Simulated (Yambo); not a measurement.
A run of Yambo 5.3.0 is set up as follows.

The input optics2.in:

```
optics
chi
Chimod= "HARTREE"
% BndsRnXd
 1 | 23 |
%
NGsBlkXd= 2 Ry
% LongDrXd
 1 | 0 | 0 |
%
% QpntsRXd
 1 | 1 |
%
% EnRngeXd
 0 | 10 | eV
%
% DmRngeXd
 0.2 | 0.2 | eV
%
ETStpsXd= 200
XfnQPdb= "E < g0w00/ndb.QP"
```

scf.in

```
&CONTROL
  calculation = 'scf'
  prefix = 'pwscf'
  outdir = './tmp'
  pseudo_dir = './pseudo'
/
&SYSTEM
  ibrav = 0
  nat = 2
  ntyp = 2
  ecutwfc = 49
  nbnd = 14
  occupations = 'smearing'
  smearing = 'fd'
  degauss = 0.00367493
  force_symmorphic = .true.
/
&ELECTRONS
  conv_thr = 4d-10
  electron_maxstep = 120
  mixing_beta = 0.5
/
ATOMIC_SPECIES
As    74.9216 As_ONCV_PBE-1.2.upf
Al    26.9815 Al_ONCV_PBE-1.2.upf
CELL_PARAMETERS angstrom
   0.0000000000    2.8304000000    2.8304000000
   2.8304000000    0.0000000000    2.8304000000
   2.8304000000    2.8304000000    0.0000000000
ATOMIC_POSITIONS crystal
As     0.7500000000    0.7500000000    0.7500000000
Al     0.0000000000    0.0000000000    0.0000000000
K_POINTS automatic
8 8 8 0 0 0
```

The input nscf.in:

```
&CONTROL
  calculation = 'nscf'
  prefix = 'pwscf'
  outdir = './tmp'
  pseudo_dir = './pseudo'
/
&SYSTEM
  ibrav = 0
  nat = 2
  ntyp = 2
  ecutwfc = 49
  nbnd = 88
  occupations = 'fixed'
  force_symmorphic = .true.
/
&ELECTRONS
  conv_thr = 1d-08
  diago_full_acc = .true.
  diago_thr_init = 1d-06
/
ATOMIC_SPECIES
As    74.9216 As_ONCV_PBE-1.2.upf
Al    26.9815 Al_ONCV_PBE-1.2.upf
CELL_PARAMETERS angstrom
   0.0000000000    2.8304000000    2.8304000000
   2.8304000000    0.0000000000    2.8304000000
   2.8304000000    2.8304000000    0.0000000000
ATOMIC_POSITIONS crystal
As     0.7500000000    0.7500000000    0.7500000000
Al     0.0000000000    0.0000000000    0.0000000000
K_POINTS automatic
4 4 4 0 0 0
```

Potentials or basis: SG15 PBE 1.2.

The run is started by

```bash
$ OMP_NUM_THREADS=1 pw.x -in scf.in > scf.out
$ OMP_NUM_THREADS=1 pw.x -in nscf.in > nscf.out
$ cd tmp/pwscf.save; p2y; mv SAVE ../..; cd ../..
$ OMP_NUM_THREADS=1 yambo
$ OMP_NUM_THREADS=1 yambo -F optics2.in -J optics2 -C optics2_out
```

(1) Predict the electronic dielectric constant along the field.

(2) Estimate the electronic dielectric constant along the field, independent particles.

(3) What does it give for the band gap on the k mesh, mean-field level?

## Answers

(1) 12.60.

(2) 13.69.

(3) 1.43 eV, indirect (least direct gap 2.04 eV).

Caveat: the k mesh is coarse (spacing up to 0.48 Å⁻¹), so the values aren't converged; the quasiparticle levels are read from an earlier G0W0 run on the same states, whose input isn't shown; spectra need much finer meshes, so this one isn't converged; these spectra lack excitons.

Time and hardware: the Yambo run behind this (2 atoms in its input) took 1.9 s of wall time on one thread of Arm Neoverse V1. The host was shared with other jobs. The ground-state run before it isn't counted.
